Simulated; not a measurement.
# YCuTe$_{2}$: stationary points along a deformation path

The calculation used DFT PBE, scalar-relativistic, plane waves, PAW. The runs took a 420 eV cutoff, a Γ-centred 12×12×6 mesh and Gaussian smearing (0.05 eV). Spin–orbit coupling is left out, which matters for the heavy elements here. No spin polarisation. Energies are free energies at this smearing, counted from the undisturbed cell; pressure is positive in compression.

Zero of the scan (as given, not relaxed at this level; it stands at 0.3 GPa, and it needn't be the usual structure):

```yaml
crystal:
  lattice:
    - [4.35820, 0.00000, 0.00000]
    - [-2.17910, 3.77432, 0.00000]
    - [0.00000, 0.00000, 6.90057]
  atoms:
    - { symbol: Y, position: [0.00000, 0.00000, 0.99056] }
    - { symbol: Cu, position: [0.33333, 0.66667, 0.36533] }
    - { symbol: Te, position: [0.33333, 0.66667, 0.74514] }
    - { symbol: Te, position: [0.66667, 0.33333, 0.26497] }
```

At fixed volume and fractional coordinates, lengths along (0.000, 0.000, 1.000) are scaled against those across it; ρ is that ratio over its starting value. V = 28.377 Å³/atom. Δσ is the stress along the axis less the mean stress across it (compression positive).

| ρ | ΔE (meV/atom) | Δσ (GPa) | space group |
| --- | --- | --- | --- |
| 0.850 | 113.7 | 11.96 | P3m1 |
| 0.920 | 30.0 | 6.02 | P3m1 |
| 0.960 | 7.5 | 2.97 | P3m1 |
| 1.000 | 0.0 | 0.14 | P3m1 |
| 1.100 | 34.4 | -6.21 | P3m1 |
| 1.200 | 127.0 | -11.77 | P3m1 |

Task: How does the stress give the slope of the energy, and where is the energy stationary?

Result: Along the path d ln(length) is 2/3 d ln ρ on the axis and −1/3 d ln ρ across it, so dE/d ln ρ = −(2/3) V Δσ: the energy falls with ρ where Δσ is positive. Δσ vanishes or changes sign between ρ = 1.000 and 1.100, a minimum (near 1.00 by linear interpolation). Pairs of stationary points between two samples would go unseen, and could change a minimum read from distant neighbours into a maximum.

Task: Integrate that slope from ρ = 1 to 1.200 by the trapezoid rule.

Result: With V/N in Å³ and 1 eV/Å³ = 160.2 GPa the slopes at ρ = 1.000, 1.100, 1.200 are -17, 733, 1390 meV/atom per unit of ln ρ. The steps add 34.1 + 92.4 = 126.5 meV/atom, against 127.0 from the energies; the trapezoid rule misses the curvature of the slope within each step.

Forces appear on the atoms along this scan, and letting them relax would lower the energy and soften the response. The gap closes along the scan, which can put kinks into the curve.

Time and hardware: 6 of the runs behind this (PBE single point; inputs of 4 atoms) needed 13 to 16 s of wall time each (median 15 s), on one thread (processor not recorded). The program was a development build.
